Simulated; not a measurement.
**MgGeP2 (P-4m2) under strain**

A 4-atom cell of MgGeP2 (P-4m2) from a materials database, relaxed with r2SCAN in a plane-wave code. The symmetry is P-4m2 (No. 115, tetragonal); a = 3.852 Å, c = 5.922 Å in the conventional setting, 21.96 Å³ an atom. Mg is surrounded by 4 P at 2.50 Å; Ge is surrounded by 4 P at 2.36 Å; P is surrounded by 2 Ge at 2.36 Å and 2 Mg at 2.50 Å.

The axes x, y and z are those of this cell:
```
Mg Ge P
1.0
     3.85164    0.00000    0.00000
     0.00000    3.85164    0.00000
     0.00000    0.00000    5.92178
Mg Ge P
1 1 2
Direct
  0.00000 0.00000 0.00000
  0.50000 0.50000 0.50000
  0.00000 0.50000 0.26926
  0.50000 0.00000 0.73074
```

Unstrained: r2SCAN gives an indirect gap of 0.569 eV, from Γ–X (0.35 of the way from Γ) to R; the least direct gap is 0.587 eV at Γ. Least and direct gap differ so little that the kind isn't settled. A second conduction valley, at Γ, lies only 10 meV higher, so their order isn't settled. With HSE06 the valence top lies at Γ and the conduction bottom at R, 1.051 eV higher; the smallest vertical gap, at Γ, is 1.072 eV. A second conduction valley, at Γ, lies only 21 meV higher, so their order isn't settled. Meshes: r2SCAN 6×6×4, HSE06 4×4×4. Strains are changes of length per length, and xy shears are angles. After each strain the atoms were relaxed again with r2SCAN within the symmetry that the strain leaves, so tilts or polar shifts that break it weren't tested; points keep the names that they have in the unstrained zone. Spin-unpolarised throughout; all numbers are computed.

Changes of the least gap in eV (an overlap counts as a negative gap):
```json
{"strain": "xy shear, engineering strain (angle) -1.35 %", "volume change (%)": "0.0", "space group": "C222", "r2SCAN": "-0.008", "HSE06": "-0.018", "energy rise, r2SCAN (meV/atom)": "0.2"}
{"strain": "isotropic +3.83 % on every length", "volume change (%)": "+11.9", "space group": "P-4m2", "r2SCAN": "-0.426", "HSE06": "-0.461", "energy rise, r2SCAN (meV/atom)": "57.4"}
{"strain": "uniaxial -2.59 % along y", "volume change (%)": "-2.6", "space group": "Pmm2", "r2SCAN": "-0.217", "HSE06": "-0.216", "energy rise, r2SCAN (meV/atom)": "6.6"}
{"strain": "epitaxial -2.91 % in the xy plane, free normal strain +2.28 %", "volume change (%)": "-3.6", "space group": "P-4m2", "r2SCAN": "-0.016", "HSE06": "-0.017", "energy rise, r2SCAN (meV/atom)": "14.3"}
```

Xy shear, engineering strain (angle) -1.35 %. HSE06: the gap goes from 1.051 to 1.033 eV (-0.018 eV); with r2SCAN the top three valence levels at Γ, grouped 2+1 from the top over 678 meV, become 1+1+1 over 695 meV. Stress change with r2SCAN, compression positive: xx -0.01, yy -0.01, zz +0.01, xy +0.19 GPa.

Isotropic +3.83 % on every length. HSE06: the gap goes from 1.051 to 0.590 eV (-0.461 eV); the edges move from Γ → R to Γ; least and direct gap lie within 0.04 eV, so its kind isn't settled; with r2SCAN the top three valence levels at Γ, grouped 2+1 from the top over 678 meV, become 2+1 over 658 meV. Stress change with r2SCAN, compression positive: xx -6.07, yy -6.07, zz -6.84 GPa.

Uniaxial -2.59 % along y, other directions held. HSE06: the gap goes from 1.051 to 0.835 eV (-0.216 eV); the edges go from Γ → R to Γ–X (0.38) → R; with r2SCAN the top three valence levels at Γ, grouped 2+1 from the top over 678 meV, become 1+1+1 over 915 meV. Stress change with r2SCAN, compression positive: xx +0.56, yy +3.80, zz +1.41 GPa.

Epitaxial -2.91 % in the xy plane, free normal strain +2.28 %. HSE06: the gap goes from 1.051 to 1.034 eV (-0.017 eV); the edges go from Γ → R to Γ–X (0.50) → R; with r2SCAN the top three valence levels at Γ, grouped 2+1 from the top over 678 meV, become 2+1 over 1039 meV. Stress change with r2SCAN, compression positive: xx +3.76, yy +3.76, zz 0.00 GPa.

The runs are scalar-relativistic, without spin-orbit coupling.

Where an edge lies off the special points, it is a point of the mesh or the k point where a search put PBE's edge or least direct gap, reused for the other functionals, whose own edges may lie a little apart.

The meshes of the hybrids are coarse, so their gaps aren't converged to the digits shown.

The splittings at Γ are without spin-orbit coupling, which regroups them where it is of like size or larger.

Wall-clock times with 4 atoms in the input: r2SCAN single point (5 runs), 9.7 to 13 s each; HSE06 single point (5 runs), 2 to 2.9 min each. They ran on 4 threads of Intel Xeon at 2.5 GHz (Skylake/Cascade Lake). Launch command: `dft run input.yaml --threads 4 --pin off --max-ram 4608MiB --backend cpu --events-out ev --progress --plain --runs-dir out`. The times give a sense of scale, and aren't a controlled comparison. The hosts were shared, and the program was a development build.
